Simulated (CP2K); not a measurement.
# WN2 (R-3m) in CP2K: a series of runs

Aim: see how the results for WN2 move with the level of theory and the settings. Levels: PBE, PBE+U. Tasks: single point.

All numbers are computed with CP2K 2026.2; they aren't measurements. Logs are shortened: lines on timing, memory, paths and dates and some standing lists are left out, and cuts for length are marked.

### Step 1. The crystal as given

It takes space group R-3m (No. 166, trigonal). The conventional cell has a = 2.890 Å, b = 2.890 Å, c = 16.400 Å, α = 90.00°, β = 90.00°, γ = 120.00°. W (site symmetry -3m) is surrounded by 6 W at 2.89 Å and 8 N at 2.90 to 3.06 Å. N (site symmetry 3m) has 3 N at 1.70 Å as nearest neighbours.

### Step 2. Single point, PBE

wn2_scf.inp reads:

```
&GLOBAL
  PROJECT wn2_scf
  RUN_TYPE ENERGY_FORCE
  PRINT_LEVEL LOW
&END GLOBAL
&FORCE_EVAL
  METHOD QS
  STRESS_TENSOR ANALYTICAL
  &DFT
    BASIS_SET_FILE_NAME BASIS_MOLOPT
    POTENTIAL_FILE_NAME GTH_POTENTIALS
    &MGRID
      CUTOFF 450
      REL_CUTOFF 60
      NGRIDS 5
    &END MGRID
    &QS
      METHOD GPW
      EPS_DEFAULT 1.0E-9
    &END QS
    &KPOINTS
      SCHEME MONKHORST-PACK 8 8 8
      GAMMA_CENTERED T
      SYMMETRY T
      SYMMETRY_BACKEND SPGLIB
    &END KPOINTS
    &SCF
      SCF_GUESS ATOMIC
      EPS_SCF 1.0E-6
      MAX_SCF 100
      ADDED_MOS 15
      CHOLESKY OFF
      EPS_EIGVAL 1.0E-7
      &DIAGONALIZATION ON
        ALGORITHM STANDARD
      &END DIAGONALIZATION
      &MIXING ON
        METHOD BROYDEN_MIXING
        ALPHA 0.4
        BETA 1.5
        NBUFFER 8
      &END MIXING
      &SMEAR ON
        METHOD FERMI_DIRAC
        ELECTRONIC_TEMPERATURE 580.23
      &END SMEAR
    &END SCF
    &XC
      &XC_FUNCTIONAL
        &GGA_X_PBE
        &END GGA_X_PBE
        &GGA_C_PBE
        &END GGA_C_PBE
      &END XC_FUNCTIONAL
    &END XC
    &PRINT
      &KPOINTS ON
      &END KPOINTS
      &MULLIKEN ON
      &END MULLIKEN
      &MO ON
        ENERGIES T
        OCCUPATION_NUMBERS T
        &EACH
          QS_SCF 0
        &END EACH
        ADD_LAST NUMERIC
      &END MO
    &END PRINT
  &END DFT
  &SUBSYS
    &CELL
      A 5.7156345036 0.0000000000 0.0000000000
      B 4.9849982116 2.7961170592 0.0000000000
      C 4.9849982115 1.3025994734 2.4741675814
      PERIODIC XYZ
    &END CELL
    &COORD
      SCALED
      W   0.0000000000 0.0000000000 0.0000000000
      N   0.8230000000 0.8230000000 0.8230000000
      N   0.1770000000 0.1770000000 0.1770000000
    &END COORD
    &KIND W
      BASIS_SET DZVP-MOLOPT-SR-GTH-q14
      POTENTIAL GTH-PBE-q14
    &END KIND
    &KIND N
      BASIS_SET DZVP-MOLOPT-SR-GTH-q5
      POTENTIAL GTH-PBE-q5
    &END KIND
    &PRINT
      &ATOMIC_COORDINATES ON
      &END ATOMIC_COORDINATES
      &CELL ON
      &END CELL
    &END PRINT
  &END SUBSYS
  &PRINT
    &FORCES ON
    &END FORCES
    &STRESS_TENSOR ON
    &END STRESS_TENSOR
  &END PRINT
&END FORCE_EVAL
```

Potentials or basis: GTH_POTENTIALS W GTH-PBE-q14, N GTH-PBE-q5; DZVP-MOLOPT-SR-GTH basis.

Run with:

```
OMP_NUM_THREADS=1 cp2k.psmp -i wn2_scf.inp -o wn2_scf.out
```

wn2_scf.out:

```text

 CP2K| version string:                                       CP2K version 2026.2
 CP2K| Input file name                                               wn2_scf.inp

 GLOBAL| Force Environment number                                              1
 GLOBAL| Basis set file name                                        BASIS_MOLOPT
 GLOBAL| Potential file name                                      GTH_POTENTIALS
 GLOBAL| MM Potential file name                                     MM_POTENTIAL
 GLOBAL| Coordinate file name                                      __STD_INPUT__
 GLOBAL| Method name                                                        CP2K
 GLOBAL| Project name                                                    wn2_scf
 GLOBAL| Run type                                                   ENERGY_FORCE
 GLOBAL| FFT library                                                       FFTW3
 GLOBAL| Diagonalization library                                       ScaLAPACK
 GLOBAL| Cholesky decomposition library                                ScaLAPACK
 GLOBAL| DGEMM library                                                      BLAS
 GLOBAL| Direct generalized diagonalization requested                          F
 GLOBAL| Matrix multiplication library                                 ScaLAPACK
 GLOBAL| Global print level                                                  LOW
 GLOBAL| Total number of message passing processes                             1
 GLOBAL| Number of threads for this process                                    1
 GLOBAL| CPU model name                                                  UNKNOWN

 CELL| Volume [angstrom^3]:                                            39.541115
 CELL| Vector a [angstrom]:       5.716     0.000     0.000   |a| =     5.715635
 CELL| Vector b [angstrom]:       4.985     2.796     0.000   |b| =     5.715635
 CELL| Vector c [angstrom]:       4.985     1.303     2.474   |c| =     5.715635
 CELL| Angle (b,c), alpha [degree]:                                    29.288343
 CELL| Angle (a,c), beta  [degree]:                                    29.288343
 CELL| Angle (a,b), gamma [degree]:                                    29.288343
 CELL| Numerically orthorhombic:                                              NO
 CELL| Periodicity                                                           XYZ

 CELL_REF| Volume [angstrom^3]:                                        39.541115
 CELL_REF| Vector a [angstrom     5.716     0.000     0.000   |a| =     5.715635
 CELL_REF| Vector b [angstrom     4.985     2.796     0.000   |b| =     5.715635
 CELL_REF| Vector c [angstrom     4.985     1.303     2.474   |c| =     5.715635
 CELL_REF| Angle (b,c), alpha [degree]:                                29.288343
 CELL_REF| Angle (a,c), beta  [degree]:                                29.288343
 CELL_REF| Angle (a,b), gamma [degree]:                                29.288343
 CELL_REF| Numerically orthorhombic:                                          NO
 CELL_REF| Periodicity                                                       XYZ
[... 9 lines left out ...]
 TOTAL NUMBERS AND MAXIMUM NUMBERS

  Total number of            - Atomic kinds:                                   2
                             - Atoms:                                          3
                             - Shell sets:                                     3
                             - Shells:                                        18
                             - Primitive Cartesian functions:                 16
                             - Cartesian basis functions:                     59
                             - Spherical basis functions:                     52

  Maximum angular momentum of- Orbital basis functions:                        3
                             - Local part of the GTH pseudopotential:          2
                             - Non-local part of the GTH pseudopotential:      4

 MODULE QUICKSTEP: ATOMIC COORDINATES IN ANGSTROM

   Atom Kind Element         X             Y             Z       Z(eff)     Mass
      1    1 W    74      0.000000      0.000000      0.000000  14.0000 183.8400
      2    2 N     7     12.909274      3.373244      2.036240   5.0000  14.0067
      3    2 N     7      2.776357      0.725473      0.437928   5.0000  14.0067

 SCF PARAMETERS         Density guess:                                    ATOMIC
                        --------------------------------------------------------
                        max_scf:                                             100
[... 7 lines left out ...]
                        --------------------------------------------------------
                        level_shift [a.u.]:                             0.000000
                        added MOs                                        15    0
                        --------------------------------------------------------
[... 28 lines left out ...]
 Number of occupied orbitals:                                                 12
 Number of molecular orbitals:                                                27

 Number of orbital functions:                                                 52
 Number of independent orbital functions:                                     52

 SCF WAVEFUNCTION OPTIMIZATION

  Step     Update method      Time    Convergence         Total energy    Change
  ------------------------------------------------------------------------------
     1 NoMix/Diag. 0.40E+00    3.5     1.30711059       -88.1026657073 -8.81E+01
     2 Broy./Diag. 0.40E+00    4.8     0.19964109       -87.9536638588  1.49E-01
     3 Broy./Diag. 0.40E+00    4.8     0.03845830       -88.1482519903 -1.95E-01
     4 Broy./Diag. 0.40E+00    4.9     0.05393195       -87.9166196332  2.32E-01
     5 Broy./Diag. 0.40E+00    4.8     0.00364490       -87.8397856916  7.68E-02
     6 Broy./Diag. 0.40E+00    4.8     0.00375686       -87.8202862905  1.95E-02
     7 Broy./Diag. 0.40E+00    4.8     0.00258010       -87.8328119785 -1.25E-02
     8 Broy./Diag. 0.40E+00    4.8     0.00123042       -87.8414959553 -8.68E-03
     9 Broy./Diag. 0.40E+00    4.8     0.00012621       -87.8446323712 -3.14E-03
    10 Broy./Diag. 0.40E+00    4.9     0.00012408       -87.8434607681  1.17E-03
    11 Broy./Diag. 0.40E+00    4.8     0.00004375       -87.8428564202  6.04E-04
    12 Broy./Diag. 0.40E+00    4.8     0.00002422       -87.8428503988  6.02E-06
    13 Broy./Diag. 0.40E+00    4.9     0.00000577       -87.8429144628 -6.41E-05
    14 Broy./Diag. 0.40E+00    4.8     0.00000038       -87.8429147541 -2.91E-07

  *** SCF run converged in    14 steps ***

  Electronic density on regular grids:        -23.9999999917        0.0000000083
  Core density on regular grids:               23.9999999832       -0.0000000168
  Total charge density on r-space grids:       -0.0000000084
  Total charge density g-space grids:          -0.0000000084

  Overlap energy of the core charge distribution:               0.00000000009254
  Self energy of the core charge distribution:               -152.09119913815769
  Core Hamiltonian energy:                                     35.61292885062144
  Hartree energy:                                              40.99843885689562
  Exchange-correlation energy:                                -12.36224816827675
  Electronic entropic energy:                                  -0.00083515454409
  Fermi energy:                                                 0.32171576897846

  Total energy:                                               -87.84291475410858
  Total energy (extrapolated to T->0):                        -87.84249717683653

 MO| EIGENVALUES AND OCCUPATION NUMBERS FOR K POINT 1
 MO|
 MO|  Index      Eigenvalue [a.u.]        Eigenvalue [eV]             Occupation
 MO|      1              -2.415303             -65.723743               2.000000
 MO|      2              -1.127402             -30.678168               2.000000
 MO|      3              -1.095301             -29.804662               2.000000
 MO|      4              -1.095301             -29.804662               2.000000
 MO|      5              -0.419410             -11.412736               2.000000
 MO|      6              -0.004945              -0.134558               2.000000
[... 19 lines left out ...]
 MO|     26               1.231531              33.511667               0.000000
[... 428 lines left out ...]
 MO|     26               1.264125              34.398581               0.000000
 MO|     27               1.301774              35.423081               0.000000
 MO| Sum:                                                              24.000010
 MO| E(Fermi):            0.321716 a.u.          8.754331 eV

 [... the levels of further k-points ...]

 !-----------------------------------------------------------------------------!
                     Mulliken Population Analysis

 #  Atom  Element  Kind  Atomic population                           Net charge
       1     W        1         13.895038                              0.104962
       2     N        2          5.052481                             -0.052481
       3     N        2          5.052481                             -0.052481
 # Total charge                             24.000000                 -0.000000

 !-----------------------------------------------------------------------------!

 ENERGY| Total FORCE_EVAL ( QS ) energy [hartree]            -87.842910905114564

 FORCES| Atomic forces [hartree/bohr]
 FORCES|   Atom     x               y               z               |f|
 FORCES|      1  1.38303867E-09  8.43758153E-10  3.35949118E-10   1.65456508E-09
 FORCES|      2 -8.07807789E-03 -2.11078181E-03 -1.27421047E-03   8.44596676E-03
 FORCES|      3  8.07807650E-03  2.11078097E-03  1.27421013E-03   8.44596517E-03
 FORCES| Sum    -5.43638225E-12 -1.45230399E-12 -7.63754945E-13
 FORCES| Total atomic force                                       5.67862311E-12

 STRESS| Analytical stress tensor [bar]
 STRESS|                        x                   y                   z
 STRESS|      x       -1.73943837084E+05   5.74535188649E+03   3.46859168308E+03
 STRESS|      y        5.74535188649E+03  -1.94431926751E+05   9.07061206836E+02
 STRESS|      z        3.46859168308E+03   9.07061206836E+02  -1.95385352481E+05
 STRESS| 1/3 Trace                                            -1.87920372106E+05
 STRESS| Determinant                                          -6.59901062256E+15

 STRESS| Eigenvectors and eigenvalues of the analytical stress tensor [bar]
 STRESS|                        1                   2                   3
 STRESS| Eigenvalues  -1.95933612669E+05  -1.95932022993E+05  -1.71895480654E+05
 STRESS|      x          -0.120468572172     -0.265903731700      0.956442642602
 STRESS|      y           0.808687116523      0.532515643061      0.249904456674
 STRESS|      z          -0.575771196474      0.803568475840      0.150881522883
```

It took 76 s on 1 thread of Arm Neoverse V2, shared host; peak memory 0.45 GiB.

Results:

| Property | Result |
| --- | --- |
| Free energy | -2390.3272 eV |
| Pressure | -18.8 GPa |
| Largest force | 0.434 eV/Å |
| Band gap on the k mesh | none (metal or under the smearing width) |
| Mulliken charges | W +0.10; N -0.05 e |

Forces on the atoms (eV/Å):
```
W    0.000  0.000  0.000
N   -0.415 -0.109 -0.066
N    0.415  0.109  0.066
```

Stress tensor (GPa, compression positive):
```
-17.39   0.57   0.35
  0.57 -19.44   0.09
  0.35   0.09 -19.54
```

Caveat: Mulliken charges move with the basis; the basis of atomic orbitals isn't converged, which shifts pressures, moduli and gaps. The run has no spin-orbit coupling, so splittings on W are missing.

### Step 3. Single point, PBE+U

wn2_scf.inp: that of step 2 with these lines changed.

```diff
@@ -11,2 +11,3 @@
     POTENTIAL_FILE_NAME GTH_POTENTIALS
+    PLUS_U_METHOD MULLIKEN
     &MGRID
@@ -86,2 +87,6 @@
       POTENTIAL GTH-PBE-q14
+      &DFT_PLUS_U
+        L 2
+        U_MINUS_J [eV] 2.0
+      &END DFT_PLUS_U
     &END KIND
```

Potentials or basis: GTH_POTENTIALS W GTH-PBE-q14, N GTH-PBE-q5; DZVP-MOLOPT-SR-GTH basis.

Run with:

```
OMP_NUM_THREADS=1 cp2k.psmp -i wn2_scf.inp -o wn2_scf.out
```

It took 1.8 min on 1 thread of Arm Neoverse V2, shared host; peak memory 0.45 GiB.

Results (log left out):

```
Free energy            : -2387.8950 eV
Largest force          : 0.497 eV/Å
Band gap on the k mesh : none (metal or under the smearing width)
Mulliken charges       : W +0.15; N -0.07 e
```

Forces in eV/Å, atoms in the order of the input:
```
W    0.000  0.000  0.000
N   -0.475 -0.127 -0.075
N    0.475  0.127  0.075
```

Levels at points of the mesh, in eV from the Fermi level:
```
           k point  band 8  band 9  band 10  band 11  band 12  band 13  band 14  band 15  band 16  band 17
(0.00, 0.00, 0.00)   -5.27   -5.27    -4.49    -1.00    -0.44    -0.24     1.90     2.20     2.25     2.25
(0.00, 0.00, 0.50)   -4.87   -4.12    -3.71    -1.20    -0.45     1.09     1.45     2.58     4.13     5.63
(0.00, 0.50, 0.50)   -5.66   -3.76    -2.51    -2.23    -0.74     1.30     1.90     2.89     4.66     5.55
(0.50, 0.50, 0.50)   -5.26   -5.26    -4.62    -0.48    -0.30     0.08     1.58     2.13     2.27     2.31
```

Caveat: Mulliken charges move with the basis; this program's U acts on Mulliken populations of all basis functions of the shell, so it isn't the U of plane-wave codes; energies scatter by some meV and the pressure isn't listed; the basis of atomic orbitals isn't converged, which shifts pressures, moduli and gaps; U without spin polarisation on a metal has little footing. Spin-orbit coupling is left out, which matters for the levels of W.

### Step 4. Single point, PBE+U

wn2_scf.inp: that of step 3 with these lines changed.

```diff
@@ -89,3 +89,3 @@
         L 2
-        U_MINUS_J [eV] 2.0
+        U_MINUS_J [eV] 4.0
       &END DFT_PLUS_U
```

Run with:

```
OMP_NUM_THREADS=1 cp2k.psmp -i wn2_scf.inp -o wn2_scf.out
```

Run time: 1.9 min. Hardware: 1 thread of Arm Neoverse V2, shared host; peak memory 0.45 GiB.

It converged, with:

| Item | Value |
| --- | --- |
| Free energy | -2385.4882 eV |
| Largest force | 0.628 eV/Å |
| Band gap on the k mesh | none (metal or under the smearing width) |
| Mulliken charges | W +0.18; N -0.09 e |

Forces in eV/Å, atoms in the order of the input:
```
W    0.000  0.000  0.000
N   -0.599 -0.163 -0.094
N    0.599  0.163  0.094
```

Levels at points of the mesh, in eV from the Fermi level:
```csv
k point,band 10,band 11,band 12,band 13,band 14,band 15
"(0.00, 0.00, 0.00)",-4.52,-0.96,-0.57,-0.10,1.88,2.19
"(0.00, 0.00, 0.50)",-3.69,-1.24,-0.35,1.17,1.60,2.42
"(0.00, 0.50, 0.50)",-2.57,-2.20,-0.74,1.44,1.99,2.73
"(0.50, 0.50, 0.50)",-4.64,-0.61,-0.21,-0.01,1.61,2.12
```

Caveat: Mulliken charges move with the basis; this program's U acts on Mulliken populations of all basis functions of the shell, so it isn't the U of plane-wave codes; energies scatter by some meV and the pressure isn't listed; the basis of atomic orbitals isn't converged, which shifts pressures, moduli and gaps; U without spin polarisation on a metal has little footing. Spin-orbit coupling is left out, which matters for the levels of W.

### Step 5. Single point, PBE+U

wn2_scf.inp: that of step 4 with these lines changed.

```diff
@@ -89,3 +89,3 @@
         L 2
-        U_MINUS_J [eV] 4.0
+        U_MINUS_J [eV] 6.0
       &END DFT_PLUS_U
```

Run with:

```
OMP_NUM_THREADS=1 cp2k.psmp -i wn2_scf.inp -o wn2_scf.out
```

Run time: 2.1 min. Hardware: 1 thread of Arm Neoverse V2, shared host; peak memory 0.45 GiB.

The run converged. Its results:

| Property | Result |
| --- | --- |
| Free energy | -2383.0984 eV |
| Largest force | 0.755 eV/Å |
| Band gap on the k mesh | none (metal or under the smearing width) |
| Mulliken charges | W +0.20; N -0.10 e |

Forces on the atoms (eV/Å):
```
W    0.000  0.000  0.000
N   -0.720 -0.199 -0.112
N    0.720  0.199  0.112
```

Levels at points of the mesh, in eV from the Fermi level:
```tsv
k point	band 10	band 11	band 12	band 13	band 14	band 15
(0.00, 0.00, 0.00)	-4.56	-0.92	-0.80	0.00	1.85	2.19
(0.00, 0.00, 0.50)	-3.69	-1.28	-0.28	1.21	1.75	2.20
(0.00, 0.50, 0.50)	-2.64	-2.18	-0.75	1.57	2.10	2.53
(0.50, 0.50, 0.50)	-4.67	-0.84	-0.16	-0.11	1.64	2.11
```

Caveat: Mulliken charges move with the basis; this program's U acts on Mulliken populations of all basis functions of the shell, so it isn't the U of plane-wave codes; energies scatter by some meV and the pressure isn't listed; the basis of atomic orbitals isn't converged, which shifts pressures, moduli and gaps; U without spin polarisation on a metal has little footing. The run has no spin-orbit coupling, so splittings on W are missing.

### Step 6. Overview

```csv
level,U,PLUS_U_METHOD,gap on the mesh (eV),largest force (eV/Å)
PBE,-,-,none,0.43
PBE+U,W d U = 2.0 eV,MULLIKEN,none,0.50
PBE+U,W d U = 4.0 eV,MULLIKEN,none,0.63
PBE+U,W d U = 6.0 eV,MULLIKEN,none,0.76
```

Alike in all rows: task single point; potentials or basis GTH_POTENTIALS W GTH-PBE-q14, N GTH-PBE-q5; DZVP-MOLOPT-SR-GTH basis; no spin polarisation; cell as given; k mesh 8 × 8 × 8; smearing fermi-dirac 0.05 eV.

Caveats: the basis of atomic orbitals isn't converged, which shifts pressures, moduli and gaps; this program's U acts on Mulliken populations of all basis functions of the shell, so it isn't the U of plane-wave codes (some runs); energies scatter by some meV and the pressure isn't listed (some runs); U without spin polarisation on a metal has little footing (some runs).

Absolute energies hang on the potentials; compare differences alone.
